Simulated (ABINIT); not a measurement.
Runs of ABINIT 10.8.3 (patched build) on SrCu2As2. Symmetry: I4/mmm, No. 139, tetragonal system. Conventional cell: a = 4.186 Å, b = 4.186 Å, c = 10.822 Å, α = 90.00°, β = 90.00°, γ = 90.00°. Around Sr (site symmetry 4/mmm) lie 8 As at 3.28 Å and 8 Cu at 3.42 Å. As (site symmetry 4mm) has 4 Cu at 2.46 Å and 1 As at 2.81 Å as nearest neighbours. Around Cu (site symmetry -4m2) lie 4 As at 2.46 Å. The cell is a database's computed one.

| level | potentials or basis | k mesh | gap on the mesh (eV) | largest force (eV/Å) |
| --- | --- | --- | --- | --- |
| PBE | JTH PAW PBE v2.0 | 5 × 5 × 5 | none | 0.17 |
| PBEsol | JTH PAW PBE v2.0 | 4 × 4 × 4 | none | 0.04 |
| PBEsol | JTH PAW PBE v2.0 | 5 × 5 × 5 | none | - |
| PBE | JTH PAW PBE v2.0 | 4 × 4 × 4 | none | (a) |
| LDA | JTH PAW LDA v2.0 | 5 × 5 × 5 | none | 0.17 |

Alike in all rows: task single point; no spin polarisation; cell as given; cutoff (eV) 544; smearing fermi-dirac 0.05 eV; the mesh is coarse, so values aren't converged.

**Question.** Fill in the values left out.

**Answer.** (a) 0.21.

Caveats: all runs use coarse meshes; the PAW data sets were made with another functional, which shifts forces and pressure a little (some runs).

A k mesh can miss the band edges, and the runs leave out spin-orbit coupling on As, Sr.

A gap of «none» marks a metal or a gap under the smearing width.

Wall time of the runs with 5 atoms in the input: PBE single point (2 runs), 2 to 3.1 min each; LDA single point, 2.7 min; PBEsol single point (2 runs), 2.1 to 3.3 min each. They ran on one thread of Arm Neoverse V2. Launch command: `abinit run.abi > log 2>&1`. Each time covers all that its run computed. The hosts were shared, so the times are rough.
